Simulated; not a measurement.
**Step by step: Zr2Cu, relaxation of cell and atoms**

All numbers below come from an electronic-structure code, DFT, PBE, all-electron LAPW, scalar-relativistic.

Command: `dft run input.yaml --threads 1 --pin off --max-ram 3072MiB --backend cpu --events-out ev --progress --plain --runs-dir out` The run took 6.4 min on 1 thread of Intel(R) Xeon(R) 6975P-C (Granite Rapids) (shared host).

```yaml
crystal:
  lattice:
    - [-1.6102, 1.6102, 5.5916]
    - [1.6102, -1.6102, 5.5916]
    - [1.6102, 1.6102, -5.5916]
  atoms:
    - { symbol: Zr, position: [0.34, 0.34, 0.0] }
    - { symbol: Zr, position: [0.66, 0.66, 0.0] }
    - { symbol: Cu, position: [0.0, 0.0, 0.0] }
kpoints:
  mp_grid: { grid: [14, 14, 14] }
scf:
  occupations: { method: fermi_dirac, width: 0.05 }
hamiltonian:
  xc: pbe
  pseudopotentials: { kind: all_electron, lapw: { basis_error: 0.001 } }
output:
  forces: true
  stress: true
relax:
  f_tol: 0.005
  max_steps: 80
  cell: {}
```

Spin polarisation is left out, and whether a magnetic state lies lower isn't shown here.

The geometry is COD entry 1524981, unchecked; take it as a test cell.

Each frame lists the cell vectors (Å), then Cartesian positions (Å) and forces (eV/Å). Free energies count from the first step, -240888.8930 eV.

The walk took 6 evaluations in all; steps that aren't listed are left out.

Step 1: E = 0.0 meV, P = 1.87 GPa

```
cell -1.6102 1.6102 5.5916 1.6102 -1.6102 5.5916 1.6102 1.6102 -5.5916
Zr    0.0000    0.0000    3.8023     0.000   0.000   1.014
Zr    0.0000    0.0000    7.3809     0.000   0.000  -1.014
Cu    0.0000    0.0000    0.0000     0.000   0.000   0.000
```

Step 2: E = +178.4 meV, P = -3.32 GPa, step rejected

```
cell -1.6323 1.6323 5.7042 1.6323 -1.6323 5.7042 1.6323 1.6323 -5.7042
Zr    0.0000    0.0000    4.0782     0.000   0.000  -1.481
Zr    0.0000    0.0000    7.3303     0.000   0.000   1.481
Cu    0.0000    0.0000    0.0000     0.000   0.000   0.000
```

Step 3:

```
cell -1.6198 1.6198 5.6176 1.6198 -1.6198 5.6176 1.6198 1.6198 -5.6176
Zr    0.0000    0.0000    3.8992
Zr    0.0000    0.0000    7.3361
Cu    0.0000    0.0000    0.0000
```

Q: Give the energy and forces of step 3.

A: E = -63.5 meV, P = -0.94 GPa
```
Zr    0.0000    0.0000    3.8992     0.000   0.000  -0.197
Zr    0.0000    0.0000    7.3361     0.000   0.000   0.197
Cu    0.0000    0.0000    0.0000     0.000   0.000   0.000
```

Q: How does the relaxation end?

A: It converges, with a = 3.231 Å, b = 3.231 Å, c = 11.204 Å, α = 90.00°, β = 90.00°, γ = 90.00° (conventional cell, space group I4/mmm). The last solve (on a basis chosen afresh for the final cell, so its energy is not quite comparable) gives E = -67.6 meV, P = 0.00 GPa:
```
cell -1.6156 1.6156 5.6022 1.6156 -1.6156 5.6022 1.6156 1.6156 -5.6022
Zr    0.0000    0.0000    3.8750     0.000   0.000   0.000
Zr    0.0000    0.0000    7.3294     0.000   0.000   0.000
Cu    0.0000    0.0000    0.0000     0.000   0.000   0.000
```
